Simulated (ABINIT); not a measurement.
Write the native input for ABINIT 10.8.3 (patched build) that does the following.

* Task: equation of state
* Functional: PBE
* Potentials or basis: JTH PAW PBE v2.0
* Cutoff: 544 eV
* k mesh: 10 × 10 × 10
* Occupations: fermi-dirac, width 0.05 eV
* Spin: no spin polarisation
* Fine-grid cutoff: 1088.46 eV
* Exchange and correlation inside the PAW spheres: full angular mesh (pawxcdev 0, this build's default; the released program takes 1)

Crystal: NbC (Niobocarbide).

```
Nb C
1.0
     0.00000    2.23455    2.23455
     2.23455    0.00000    2.23455
     2.23455    2.23455    0.00000
Nb C
1 1
Direct
  0.00000 0.00000 0.00000
  0.50000 0.50000 0.50000
```

One way to write it, as run:

run.abi

```
# Datasets: one volume each
ndtset 7
getwfk -1
scalecart1 3*0.9795861087
scalecart2 3*0.9864848297
scalecart3 3*0.9932883884
scalecart4 3*1.0000000000
scalecart5 3*1.0066227096
scalecart6 3*1.0131594038
scalecart7 3*1.0196128224

# Pseudopotentials
pp_dirpath "./"
pseudos "Nb.GGA_PBE-JTH.xml, C.GGA_PBE-JTH.xml"

# Structure
acell 3*1.0
rprim
     0.0000000000     4.2226875118     4.2226875118
     4.2226875118     0.0000000000     4.2226875118
     4.2226875118     4.2226875118     0.0000000000
ntypat 2
znucl 41 6
natom 2
typat 1 2
xred
     0.0000000000     0.0000000000     0.0000000000
     0.5000000000     0.5000000000     0.5000000000

# Plane-wave basis
ecut 20.0
pawecutdg 40.0

# k points
kptopt 1
ngkpt 10 10 10
nshiftk 1
shiftk 0.0 0.0 0.0

# Exchange and correlation
ixc 11

# Bands and occupations
nband 13
occopt 3
tsmear 0.05 eV

# SCF cycle
nstep 100
tolvrs 1.0e-9

# Output
iomode 3
prtwf 1
prtden 0
prteig 0
prtebands 0
enunit 2
```

Potentials or basis: JTH PAW PBE v2.0.

Launch:

```bash
$ abinit run.abi > log 2>&1
```

Results of the run:

```yaml
Equilibrium_volume: 11.27 Å³/atom
Bulk_modulus: 299 GPa
Pressure_derivative_of_the_bulk_modulus: 4.3
```

Caveat: pressures at fixed basis lie under the slope of the energies.

Wall time 92 s on 1 thread of Arm Neoverse V1, on a shared host, peak memory 0.14 GiB.
